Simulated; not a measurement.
The system is MnTlCl3.

```xyz
5
Lattice="5.0693 0.0000 0.0000 0.0000 5.0693 0.0000 0.0000 0.0000 5.0693" Properties=species:S:1:pos:R:3 pbc="T T T"
Tl    0.0000    0.0000    0.0000
Mn    2.5346    2.5346    2.5346
Cl    2.5346    0.0000    2.5346
Cl    2.5346    2.5346    0.0000
Cl    0.0000    2.5346    2.5346
```

The cell comes from a database or a generator and needn't be the stable form of this composition.

Base run:

- Program: an electronic-structure code
- Functional: PBE
- Potentials or basis: built-in PAW
- Cutoff: 420 eV (not typed: the program's choice for these potentials)
- k mesh: 5 × 5 × 5
- Occupations: fermi-dirac, width 0.05 eV
- Spin: no spin polarisation

Its results: band gap on the k mesh none (metal or under the smearing width); pressure -5.1 GPa.

Task: The run is repeated on the same cell with these changes: spin from no spin polarisation to collinear spin, ferromagnetic start. What comes out?

Result: Band gap on the k mesh 1.40 eV, indirect (least direct gap 1.93 eV); pressure 0.0 GPa; net moment 5.00 μB per cell; site moments Tl +0.00; Mn +4.39; Cl +0.07 μB.

Caveats: an odd number of electrons without spin polarisation forces a metal (some runs); a magnetic or distorted state may lie lower (some runs); semilocal functionals often make such compounds metallic where correlation or magnetic order opens a gap, which also shifts bond lengths (some runs); odd divisions of the mesh miss points on the zone boundary, where band edges often lie, so the gap on the mesh can be too wide (some runs); spin-orbit coupling is left out, which as a rule narrows the gap of such compounds by several tenths of an eV (some runs); a cell with one magnetic atom can't hold antiferromagnetic order, which such compounds often take (some runs).

A k mesh can miss the band edges.

Of two timed runs behind this (PBE single point; inputs of 5 atoms), the shorter took 1.8 s of wall time and the longer 4.5 s, on 2 threads of Arm Neoverse V2. Launch command: `dft run input.yaml --threads 2 --pin off --max-ram 5632MiB --backend cpu --events-out ev --progress --plain --runs-dir out`. The hosts were shared with other jobs. The program was a development build.
